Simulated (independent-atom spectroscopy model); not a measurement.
# LuNi₂: microprobe k-ratios

Material: LuNi₂, density 10.93 g/cm³ (from a cell in the Crystallography Open Database). Simulated microprobe data: single-scattering Monte Carlo (8000 tracks, Dirac elastic cross sections, Joy-Luo stopping), k-ratios against notional pure-element standards, absorption on the way out, no fluorescence or Coster-Kronig feeding. H to Be give no line.

Beam 25 keV at normal incidence, take-off angle 40°.

```tsv
line	mass share (%)	k-ratio	k / mass fraction	escaping fraction	mean depth (nm)
Lu Lα	59.9	0.557	0.93	0.94	300
Ni Kα	40.1	0.432	1.08	0.93	310
```

Run: 0.81 s of CPU time on 1 thread of Intel(R) Xeon(R) Processor @ 2.60GHz (shared host), peak memory 0.87 GiB. The time includes the standards where they had not yet been cached.
